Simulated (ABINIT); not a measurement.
The system is GeP3.

```
Ge P
1.0
     3.52500    2.03516    3.31067
    -3.52500    2.03516    3.31067
     0.00000   -4.07032    3.31067
Ge P
2 6
Direct
  0.73100 0.73100 0.73100
  0.26900 0.26900 0.26900
  0.20300 0.20300 0.74800
  0.74800 0.20300 0.20300
  0.20300 0.74800 0.20300
  0.25200 0.79700 0.79700
  0.79700 0.79700 0.25200
  0.79700 0.25200 0.79700
```

* Program: ABINIT 10.8.3 (patched build)
* Task: single point
* Functional: PBE
* Potentials or basis: JTH PAW PBE v2.0
* Cutoff: 599 eV
* k mesh: 5 × 5 × 5
* Occupations: fermi-dirac, width 0.05 eV
* Spin: no spin polarisation

On this cell: pressure 7.5 GPa; largest force 1.904 eV/Å; band gap on the k mesh none (metal or under the smearing width).

The same run follows on a disturbed copy (atoms moved at random, drawn with an rms of 0.05 Å):

```
CELL_PARAMETERS angstrom
3.52500 2.03516 3.31067
-3.52500 2.03516 3.31067
0.00000 -4.07032 3.31067
ATOMIC_POSITIONS crystal
Ge 0.72549 0.73516 0.74730
Ge 0.27152 0.26549 0.27177
P 0.20125 0.20444 0.74710
P 0.74447 0.20839 0.20487
P 0.20591 0.73561 0.21185
P 0.24383 0.80457 0.79366
P 0.79822 0.79284 0.25172
P 0.78665 0.25403 0.79012
```

What changes?

The energy (extrapolated to zero smearing) moves by -16.8 meV/atom; pressure 5.9 GPa; largest force 2.071 eV/Å; band gap on the k mesh none (metal or under the smearing width).

Forces on the atoms (eV/Å):
```
Ge   0.020  0.337 -0.227
Ge   0.025 -0.052 -0.444
P   -0.661  1.129  1.319
P   -0.432 -0.368  0.739
P    0.521  0.102  0.965
P    1.761 -0.137 -1.080
P   -0.374 -1.370 -0.729
P   -0.860  0.359 -0.543
```

Stress tensor (GPa, compression positive):
```
 7.38 -0.17 -0.83
-0.17  6.10  1.49
-0.83  1.49  4.14
```

Caveats: forces of over 1 eV/Å show positions far from the minimum, so gaps and moduli don't describe the material at rest (some runs).

Run times: of two timed runs behind this (PBE single point; inputs of 8 atoms), the shorter took 2.7 min of wall time and the longer 8.1 min, on one thread of Arm Neoverse V2. Launch command: `abinit run.abi > log 2>&1`. The hosts were shared with other jobs.
